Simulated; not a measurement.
**Calculated with an electronic-structure code: LuHg, settings compared**

Run with:

```bash
dft run input.yaml --threads 1 --pin off --max-ram 2560MiB --backend cpu --events-out ev --progress --plain --runs-dir out
```

Input:

```yaml
crystal:
  lattice:
    - [3.616204, 0.0, 0.0]
    - [0.0, 3.616204, 0.0]
    - [0.0, 0.0, 3.616204]
  atoms:
    - { symbol: Hg, position: [0.0, 0.0, 0.0] }
    - { symbol: Lu, position: [0.5, 0.5, 0.5] }
  symmetry: { tolerance: 0.0003 }
kpoints:
  mp_grid: { grid: [5, 5, 5], shift: [0, 0, 0] }
magnetization:
  spin_polarized: false
scf:
  occupations: { method: fermi_dirac }
hamiltonian:
  pseudopotentials: { kind: paw }
  xc: pbe
basis:
  ecutwfc: 420
output:
  forces: true
  stress: true
  eigenvalues: true
  write_density: true
  write_potential: true
  elf: true
  volumetric_format: npy
relax:
  max_steps: 40
  cell: {}
```

Origin of the cell: a database entry, scaled a little.

The smearing width isn't typed, so it takes its default of 0.1 eV.

Output of this run (shortened):

```
SCF iter   1: F=—  HF=-28546.718450 eV  Δρ=3.04e-3  dr2=4.79e-3
SCF iter   2: F=—  HF=-28546.717884 eV  Δρ=2.06e-3  dr2=2.40e-3
SCF iter   3: F=—  HF=-28546.718212 eV  Δρ=9.46e-4  dr2=2.82e-4
SCF iter   4: F=—  HF=-28546.717735 eV  Δρ=3.29e-4  dr2=3.27e-5
SCF iter   5: F=—  HF=-28546.717737 eV  Δρ=1.00e-4  dr2=2.22e-6
SCF iter   6: F=—  HF=-28546.717737 eV  Δρ=3.03e-5  dr2=2.57e-7
SCF iter   7: F=—  HF=-28546.717737 eV  Δρ=6.84e-6  dr2=1.06e-8
SCF iter   8: F=-28546.717737 eV  HF=-28546.717737 eV  Δρ=3.71e-6  dr2=4.00e-9
relax step   1: F+E_penalty+E_count = -28546.717736 eV  Δ(F+E_penalty+E_count) = +0.000e0 eV  max|allowed force component| = 0.0 eV/Å  Δτ_max = 0.0000 Å  P = +2.328 GPa  Ω = 47.289 Å³  (8 SCF […]
relax step   2: F+E_penalty+E_count = -28546.723298 eV  Δ(F+E_penalty+E_count) = -5.561e-3 eV  max|allowed force component| = 0.0 eV/Å  Δτ_max = 0.0000 Å  P = -1.326 GPa  Ω = 49.819 Å³  energ […]
relax step   3: F+E_penalty+E_count = -28546.727875 eV  Δ(F+E_penalty+E_count) = -4.577e-3 eV  max|allowed force component| = 0.0 eV/Å  Δτ_max = 0.0000 Å  P = -0.084 GPa  Ω = 48.870 Å³  energ […]
relax step   4: F+E_penalty+E_count = -28546.727912 eV  Δ(F+E_penalty+E_count) = -3.669e-5 eV  max|allowed force component| = 0.0 eV/Å  Δτ_max = 0.0000 Å  P = -0.002 GPa  Ω = 48.811 Å³  energ […]
relax step   5: F+E_penalty+E_count = -28546.728497 eV  Δ(F+E_penalty+E_count) = -5.853e-4 eV  max|allowed force component| = 0.0 eV/Å  Δτ_max = 0.0000 Å  P = +0.001 GPa  Ω = 48.811 Å³  stress off target by 8.68e-4 GPa […]
SCF 5 converged in 7 iterations: F = -28546.728497 eV  dr2 = 1.67e-12
basis re-selected at this cell: Δ(F+E_penalty+E_count) = -5.853e-4 eV, ΔP = +0.003 GPa vs the last step (what re-selecting the basis moved, of the pressure what is left beyond the Pulay corre […]
SCF converged after 7 iterations
Free energy (F): -28546.728497 eV
Harris-Foulkes:  -28546.728497 eV  (|F-HF|=0.00e0)
Internal energy: -28546.653281 eV  (E = F + TS)
E sigma→0 (E₀):  -28546.690889 eV
Entropy (-TS):   -0.075216 eV (-37.608 meV/atom)
Fermi energy:    16.203851 eV
--- Per-component energies (eV) ---
  E_band       = -338.309280
  E_kinetic    = 1021.125598
  E_local      = -8898.232404  (includes V_loc(G=0)·N_el)
  E_nonlocal   = 645.558267
  E_hartree    = 3750.356294
  E_xc         = -439.733232
  E_vxc        = -522.149184  (∫ρ·V_xc dr)
  E_paw        = -17316.417135  (= ΣΔE_a)
  E_vpaw       = -85.325162  (= ΣTr[D̂ρ^β])
  E_aug_tail   = 0.000951  (compensation charges beyond the density's cutoff)
  E_ewald      = -7309.311619
  E_smearing   = -0.075216  (= −TS)
  Σ components = -28546.728497   (vs F -28546.728497, Δ=0.00e0)
--- Forces (eV/Å), atoms counted from 1 ---
  atom   1  Hg     0.000000     0.000000    -0.000000
  atom   2  Lu     0.000000     0.000000     0.000000
  max |Σ_I F_I| component: 0.0 eV/Å
--- Stress (GPa, compression-positive) ---
        0.000868       0.000000      -0.000000
        0.000000       0.000868      -0.000000
       -0.000000      -0.000000       0.000868
  P = ⅓ Tr σ = 0.0009 GPa (0.009 kbar)
--- Relaxed structure (4 steps of the walk, 4 accepted, 1 SCFs on fresh bases) ---
  F+E_penalty+E_count = -28546.728497 eV   max|allowed force component| = 0.0 eV/Å   (the final SCF, on the basis selected at the relaxed cell)
  cell:  # Å, volume = 48.8108 Å³
    - [3.654590, 0.0, 0.0]
    - [0.0, 3.654590, 0.0]
    - [0.0, 0.0, 3.654590]
  atoms:
    - { symbol: Hg, position: [0.0, 0.0, 0.0] }
    - { symbol: Lu, position: [0.5, 0.5, 0.5] }
```

The same input was run again with these changes:

1. `scf.eigensolver.kind` default → davidson; typed moments: none
2. `basis.xc_grid` default → 2
3. `scf.convergence.dr2_threshold` default → 1.0e-05
4. `scf.n_extra_bands` default → 0; `scf.occupations` { method: fermi_dirac } → { method: fermi_dirac, width: 0.3 }; `scf.max_iter` default → 80

| run | end | SCF iterations | volume (Å³/atom) | max force component (eV/Å) | moment (μB) | ΔE(σ→0) (meV/atom) |
| --- | --- | --- | --- | --- | --- | --- |
| base | converged | 38 | 24.41 | 0.000 | – | 0 |
| 1 | converged | 37 | 24.41 | 0.000 | – | 0.00 |
| 2 | converged | 37 | 24.41 | 0.000 | – | 0.00 |
| 3 | converged | 23 | 24.41 | 0.000 | – | 0.00 |
| 4 | input refused | 0 | – | – | – | – |

Energies are compared only where functional, datasets, charge and starting cell are the same.

Caveats of the base run: no moments, though an odd count or open d shells may carry them; no spin-orbit coupling, though heavy elements are present; the k mesh is coarse if the cell is a metal; the relaxation held the start's symmetry, so the end may be a saddle point.

Run 3: the SCF threshold is loose for forces.

Time of the base run: 4.8 s on 1 thread of Intel(R) Xeon(R) 6975P-C (Granite Rapids), with other jobs on the host, peak memory 0.46 GiB, from the program's own first density.
